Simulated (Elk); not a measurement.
# ZrS2 in Elk: single point with PBE

Aim: the single point of ZrS2 with PBE.

Everything below comes from runs of Elk 11.2.3 (patched build). Logs are shortened: lines on timing, memory, paths and dates and some standing lists are left out, and cuts for length are marked.

## 1. The cell of the first run

The cell holds a slab with vacuum, 6 atoms: a = 3.630 Å, b = 3.630 Å, c = 23.766 Å, α = 90.00°, β = 90.00°, γ = 120.00°.

## 2. Single point, PBE (the (0 0 1) slab of ZrS2, cut from the database cell, not relaxed)

elk.in

```
tasks
  0
  33
  43
  53

xctype
  20

rgkmax
  8.0

gmaxvr
  14.0

lmaxapw
  9

lmaxo
  8

nrmtscf
  1.5

nempty
  8

epspot
  1e-06

epsengy
  1e-05

maxscl
  120

stype
  3

swidth
  0.001837466

tforce
  .true.

plot3d
  0 0 0
  1 0 0
  0 1 0
  0 0 1
  13 13 85

tshift
  .false.

sppath
  './'

avec
  6.85970401927 0.00000000000 0.00000000000
  -3.42985200975 5.94067794320 0.00000000000
  0.00000000000 0.00000000000 44.91055077645

atoms
  2
  'S.in'
  4
  0.6666666667 0.3333333334 0.3155816549   0.000 0.000 0.000
  0.3333333333 0.6666666666 0.4382646543   0.000 0.000 0.000
  0.6666666667 0.3333333334 0.5617353457   0.000 0.000 0.000
  0.3333333333 0.6666666666 0.6844183451   0.000 0.000 0.000
  'Zr.in'
  2
  0.0000000000 0.0000000000 0.3769231546   0.000 0.000 0.000
  0.0000000000 0.0000000000 0.6230768454   0.000 0.000 0.000

ngridk
  6 6 1
```

S.in

```
 'S'                                        : spsymb
 'sulphur'                                  : spname
  -16.0000                                  : spzn
   58450.91931                              : spmass
  0.500000E-06    2.0700    35.5775    400    : rminsp, rmt, rmaxsp, nrmt
   7                                        : nstsp
   1   0   1   2.00000  T                   : nsp, lsp, ksp, occsp, spcore
   2   0   1   2.00000  T
   2   1   1   2.00000  T
   2   1   2   4.00000  T
   3   0   1   2.00000  F
   3   1   1   2.00000  F
   3   1   2   2.00000  F
   1                                        : apword
    0.1500   0  F                           : apwe0, apwdm, apwve
   0                                        : nlx
  4    : nlorb
   0   2                                    : lorbl, lorbord
    0.1500   0  F                           : lorbe0, lorbdm, lorbve
    0.1500   1  F
   1   2                                    : lorbl, lorbord
    0.1500   0  F                           : lorbe0, lorbdm, lorbve
    0.1500   1  F
   0   2                                    : lorbl, lorbord
    0.1500   0  F                           : lorbe0, lorbdm, lorbve
   -0.6346   0  T
   2   2
    0.3000   0  F
    0.3000   1  F
```

Zr.in

```
 'Zr'                                       : spsymb
 'zirconium'                                : spname
  -40.0000                                  : spzn
   166291.1793                              : spmass
  0.316228E-06    2.4500    45.9575    600    : rminsp, rmt, rmaxsp, nrmt
  14                                        : nstsp
   1   0   1   2.00000  T                   : nsp, lsp, ksp, occsp, spcore
   2   0   1   2.00000  T
   2   1   1   2.00000  T
   2   1   2   4.00000  T
   3   0   1   2.00000  T
   3   1   1   2.00000  T
   3   1   2   4.00000  T
   3   2   2   4.00000  T
   3   2   3   6.00000  T
   4   0   1   2.00000  F
   4   1   1   2.00000  F
   4   1   2   4.00000  F
   4   2   2   2.00000  F
   5   0   1   2.00000  F
   1                                        : apword
    0.1500   0  F                           : apwe0, apwdm, apwve
   0                                        : nlx
   5                                        : nlorb
   0   2                                    : lorbl, lorbord
    0.1500   0  F                           : lorbe0, lorbdm, lorbve
    0.1500   1  F
   1   2                                    : lorbl, lorbord
    0.1500   0  F                           : lorbe0, lorbdm, lorbve
    0.1500   1  F
   2   2                                    : lorbl, lorbord
    0.1500   0  F                           : lorbe0, lorbdm, lorbve
    0.1500   1  F
   0   2                                    : lorbl, lorbord
    0.1500   0  F                           : lorbe0, lorbdm, lorbve
   -2.0002   0  T
   1   2                                    : lorbl, lorbord
    0.1500   0  F                           : lorbe0, lorbdm, lorbve
   -1.1708   0  T
```

Potentials or basis: APW+lo.

On the command line:

```bash
$ OMP_NUM_THREADS=8 elk
```

INFO.OUT:

```text
┌─────────────────────────┐
│ Elk code version 11.2.3 │
└─────────────────────────┘

All units are atomic (Hartree, Bohr, etc.)

┌─────────────────────────────────────────────────┐
│ Ground-state run starting from atomic densities │
└─────────────────────────────────────────────────┘

Lattice vectors :
   6.859704019       0.000000000       0.000000000
  -3.429852010       5.940677943       0.000000000
   0.000000000       0.000000000       44.91055078

Reciprocal lattice vectors :
  0.9159557453      0.5288272961      -0.000000000
   0.000000000       1.057654592       0.000000000
   0.000000000      -0.000000000      0.1399044367

Unit cell volume      :    1830.162985
Brillouin zone volume :   0.1355344936

Muffin-tin inner radius fraction :   0.1000000000E-01

Nuclei treated as point charges

Species : 1 (S)
 parameters loaded from : S.in
 name : sulphur
 nuclear charge    :   -16.00000000
 electronic charge :    16.00000000
 atomic mass :    58450.91931
 muffin-tin radius :    2.070000000
 number of radial points in muffin-tin :    597
 inner part over the whole radius :   0.9862485395E-02
 number on inner part of muffin-tin    :    421
 approximate nuclear radius :   0.6195814986E-04
 number of mesh points to nuclear radius :    200
 atomic positions (lattice), magnetic fields (Cartesian) :
  1 :  -0.33333333  0.33333333  0.31558165    0.00000000  0.00000000  0.00000000
  2 :   0.33333333 -0.33333333  0.43826465    0.00000000  0.00000000  0.00000000
  3 :  -0.33333333  0.33333333 -0.43826465    0.00000000  0.00000000  0.00000000
  4 :   0.33333333 -0.33333333 -0.31558165    0.00000000  0.00000000  0.00000000

Species : 2 (Zr)
 parameters loaded from : Zr.in
 name : zirconium
 nuclear charge    :   -40.00000000
 electronic charge :    40.00000000
 atomic mass :    166291.1793
 muffin-tin radius :    2.450000000
 number of radial points in muffin-tin :    897
 inner part over the whole radius :   0.9934037602E-02
 number on inner part of muffin-tin    :    643
 approximate nuclear radius :   0.8202877663E-04
 number of mesh points to nuclear radius :    329
 atomic positions (lattice), magnetic fields (Cartesian) :
  1 :   0.00000000  0.00000000  0.37692315    0.00000000  0.00000000  0.00000000
  2 :   0.00000000  0.00000000 -0.37692315    0.00000000  0.00000000  0.00000000

Total number of atoms per unit cell :    6
Total muffin-tin volume :    271.8157151
 ratio of muffin-tin to unit cell volume :   0.1485199500

Spin treatment :
 spin-unpolarised

Number of Bravais lattice symmetries :   24
Number of crystal symmetries         :   12
Crystal has inversion symmetry
Real symmetric eigensolver will be used

k-point grid :      6     6     1
k-point offset :    0.000000000       0.000000000       0.000000000
k-point set is reduced with full crystal symmetry group
Total number of k-points :        7

Muffin-tin radius times maximum |G+k| :    8.000000000
 using average radius
Maximum |G+k| for APW functions       :    3.641881639
Maximum (1/2)|G+k|²                   :    6.631650936
Maximum |G| for potential and density :    14.00000000
Constant for pseudocharge density :    9
 order of it for each species :   16  16
 order of it for pair densities of each species (exact exchange by exxq0 0: 18) :   11  16
Radial integration step length :    1

G-vector grid sizes :     32    32   210
Number of G-vectors :    84969

Maximum angular momentum used for
 APW functions            :    9
 outer part of muffin-tin :    8
 inner part of muffin-tin :    2

Total nuclear charge    :   -144.0000000
Total core charge       :    96.00000000
Total valence charge    :    48.00000000
Total excess charge     :    0.000000000
Total electronic charge :    144.0000000

Effective Wigner radius, rₛ :    1.447703270

Number of empty states         :     48
Total number of valence states :     73
Total number of core states    :     96

Third-order local-orbitals added for an l without core states : T
Total number of local-orbitals :     86

Exchange-correlation functional :     20     0     0
 Perdew-Burke-Ernzerhof, Phys. Rev. Lett. 77, 3865 (1996)
 gradient requirement :    1
 generalised gradient approximation (GGA)
[... 18 lines left out ...]

Energies :
 Fermi                       :    -0.10329354356699
 sum of occupied eigenvalues :     -5205.6988217141
 electron kinetic            :      9039.8494292031
 core electron kinetic       :      8852.6525410811
 Coulomb                     :     -17505.723882135
 Coulomb potential           :     -13807.255850229
 nuclear-nuclear             :      2669.6260260102
 electron-nuclear            :     -26551.791105427
 Madelung                    :     -10602.095957021
 xc potential                :     -438.29240068805
 exchange                    :     -324.71523263329
 correlation                 :     -6.6025169376231
 electron entropic           :    -0.10341042819005E-09
 total energy                :     -8797.1922025033
[... 12 lines left out ...]
 interstitial                :    12.08757334
 muffin-tins (core leakage)
  species : 1 (S)
   atom 1                    :    14.34891719     (  0.1647706235E-03)
   atom 2                    :    14.35964538     (  0.1648436660E-03)
   atom 3                    :    14.35964538     (  0.1648436660E-03)
   atom 4                    :    14.34891719     (  0.1647706235E-03)
  species : 2 (Zr)
   atom 1                    :    37.24765076     (  0.7471195314E-05)
   atom 2                    :    37.24765076     (  0.7471195314E-05)
 total in muffin-tins        :    131.9124267
 total calculated charge     :    143.9990361
 total charge                :    144.0000000
 error                       :   0.9638880935E-03

┌─────────────────┐
│ Loop number : 2 │
└─────────────────┘

Energies :
 Fermi                       :    -0.10220838055960
 sum of occupied eigenvalues :     -5205.6166172116
 electron kinetic            :      9039.3604535449
 core electron kinetic       :      8852.2564786508
 Coulomb                     :     -17505.753827437
 Coulomb potential           :     -13807.259180379
 nuclear-nuclear             :      2669.6260260102
 electron-nuclear            :     -26551.847314156
 Madelung                    :     -10602.124237248
 xc potential                :     -437.71789037729
 exchange                    :     -324.71457969918
 correlation                 :     -6.6027050125542
 electron entropic           :    -0.12292373368611E-09
 total energy                :     -8797.7106586043
[... 12 lines left out ...]
 interstitial                :    12.09195646
 muffin-tins (core leakage)
  species : 1 (S)
   atom 1                    :    14.34549391     (  0.1648529011E-03)
   atom 2                    :    14.35494443     (  0.1649287285E-03)
   atom 3                    :    14.35494443     (  0.1649287285E-03)
   atom 4                    :    14.34549391     (  0.1648529011E-03)
  species : 2 (Zr)
   atom 1                    :    37.25358344     (  0.7460604909E-05)
   atom 2                    :    37.25358344     (  0.7460604909E-05)
 total in muffin-tins        :    131.9080435
 total calculated charge     :    143.9990365
 total charge                :    144.0000000
 error                       :   0.9635395757E-03

RMS change in Kohn-Sham potential (target) :   0.3127538469     (  0.1000000000E-05)
Absolute change in total energy (target)   :   0.5184561010     (  0.1000000000E-04)

[... 15 loops left out; their totals and residuals stand in TOTENERGY.OUT and RMSDVS.OUT ...]

┌──────────────────┐
│ Loop number : 18 │
└──────────────────┘

Energies :
 Fermi                       :    -0.74588138467482E-02
 sum of occupied eigenvalues :     -5194.3997902455
 electron kinetic            :      9041.9847958239
 core electron kinetic       :      8851.2736845239
 Coulomb                     :     -17506.230243217
 Coulomb potential           :     -13805.740706779
 nuclear-nuclear             :      2669.6260260102
 electron-nuclear            :     -26554.238023401
 Madelung                    :     -10603.359889827
 xc potential                :     -430.64387929010
 exchange                    :     -324.69974156563
 correlation                 :     -6.6088856130465
 electron entropic           :    -0.31980867270853E-06
 total energy                :     -8795.5540748916
[... 12 lines left out ...]
 interstitial                :    12.20965705
 muffin-tins (core leakage)
  species : 1 (S)
   atom 1                    :    14.18218232     (  0.1665991351E-03)
   atom 2                    :    14.18294198     (  0.1666143480E-03)
   atom 3                    :    14.18294198     (  0.1666143480E-03)
   atom 4                    :    14.18218232     (  0.1665991351E-03)
  species : 2 (Zr)
   atom 1                    :    37.53004717     (  0.7097970990E-05)
   atom 2                    :    37.53004717     (  0.7097970990E-05)
 total in muffin-tins        :    131.7903430
 total calculated charge     :    143.9990848
 total charge                :    144.0000000
 error                       :   0.9152477264E-03

RMS change in Kohn-Sham potential (target) :   0.3357038739E-07 (  0.1000000000E-05)
Absolute change in total energy (target)   :   0.6386102541E-05 (  0.1000000000E-04)

Convergence targets achieved

┌──────────────────┐
│ Loop number : 19 │
└──────────────────┘

Energies :
 Fermi                       :    -0.74588218873835E-02
 sum of occupied eigenvalues :     -5194.3997916155
 electron kinetic            :      9041.9847940060
 core electron kinetic       :      8851.2736839257
 Coulomb                     :     -17506.230243555
 Coulomb potential           :     -13805.740702446
 nuclear-nuclear             :      2669.6260260102
 electron-nuclear            :     -26554.238028388
 Madelung                    :     -10603.359892332
 xc potential                :     -430.64388317564
 exchange                    :     -324.69974156155
 correlation                 :     -6.6088856153122
 electron entropic           :    -0.31980878524728E-06
 total energy                :     -8795.5540770454
[... 12 lines left out ...]
 interstitial                :    12.20965704
 muffin-tins (core leakage)
  species : 1 (S)
   atom 1                    :    14.18218229     (  0.1665991353E-03)
   atom 2                    :    14.18294200     (  0.1666143490E-03)
   atom 3                    :    14.18294200     (  0.1666143490E-03)
   atom 4                    :    14.18218229     (  0.1665991353E-03)
  species : 2 (Zr)
   atom 1                    :    37.53004719     (  0.7097970933E-05)
   atom 2                    :    37.53004719     (  0.7097970933E-05)
 total in muffin-tins        :    131.7903430
 total calculated charge     :    143.9990848
 total charge                :    144.0000000
 error                       :   0.9152477505E-03

┌──────────────────────────────┐
│ Self-consistent loop stopped │
└──────────────────────────────┘

Warning : core states of species 1 leak from the muffin-tin :   0.1666143490E-03

Wrote STATE.OUT

Warning : forces can be off the total's slope at a low rgkmax or by a GGA

Forces :
 species :    1 (S)
  atom :    1
   Hellmann-Feynman          :     0.00000000    0.00000000   -0.30343818
   IBS                       :    -0.00000000   -0.00000000    0.29872613
   total force               :     0.00000000    0.00000000   -0.00471205
   total magnitude           :     0.00471205
  atom :    2
   Hellmann-Feynman          :     0.00000000   -0.00000000    0.29155202
   IBS                       :     0.00000000    0.00000000   -0.28878896
   total force               :     0.00000000   -0.00000000    0.00276306
   total magnitude           :     0.00276306
  atom :    3
   Hellmann-Feynman          :     0.00000000    0.00000000   -0.29155202
   IBS                       :    -0.00000000   -0.00000000    0.28878896
   total force               :    -0.00000000    0.00000000   -0.00276306
   total magnitude           :     0.00276306
  atom :    4
   Hellmann-Feynman          :     0.00000000   -0.00000000    0.30343818
   IBS                       :    -0.00000000    0.00000000   -0.29872613
   total force               :    -0.00000000    0.00000000    0.00471205
   total magnitude           :     0.00471205
 species :    2 (Zr)
  atom :    1
   Hellmann-Feynman          :     0.00000000   -0.00000000    0.00046711
   IBS                       :     0.00000000    0.00000000   -0.00129890
   total force               :     0.00000000   -0.00000000   -0.00083180
   total magnitude           :     0.00083180
  atom :    2
   Hellmann-Feynman          :     0.00000000    0.00000000   -0.00046711
   IBS                       :     0.00000000   -0.00000000    0.00129890
   total force               :     0.00000000   -0.00000000    0.00083180
   total magnitude           :     0.00083180
```

Wall time 58 s (8 threads of Arm Neoverse V2, shared host); peak memory 1.4 GiB.

Results:

```
Free energy            : -239339.2192 eV
Largest force          : 0.242 eV/Å
Band gap on the k mesh : 1.00 eV, indirect (least direct gap 1.65 eV)
Work function          : 5.89 eV
```

Forces on the atoms (eV/Å):
```
S    0.000  0.000 -0.242
Zr   0.000  0.000 -0.043
S    0.000  0.000  0.142
S    0.000  0.000 -0.142
Zr   0.000  0.000  0.043
S    0.000  0.000  0.242
```

Levels at points of the mesh, in eV from the valence-band top:
```tsv
k point	band 22	band 23	band 24	band 25	band 26	band 27
(0.00, 0.00, 0.00)	-0.08	0.00	0.00	1.65	1.65	1.67
(0.50, 0.00, 0.00)	-1.04	-0.96	-0.89	1.00	1.10	3.46
```

Caveat: levels beside a vacuum are less certain in this program; with lmaxo under 10 this program's forces and energies of distorted or low-symmetry cells aren't converged; forces at this basis size can be off by some per cent; some core charge leaks from the spheres.
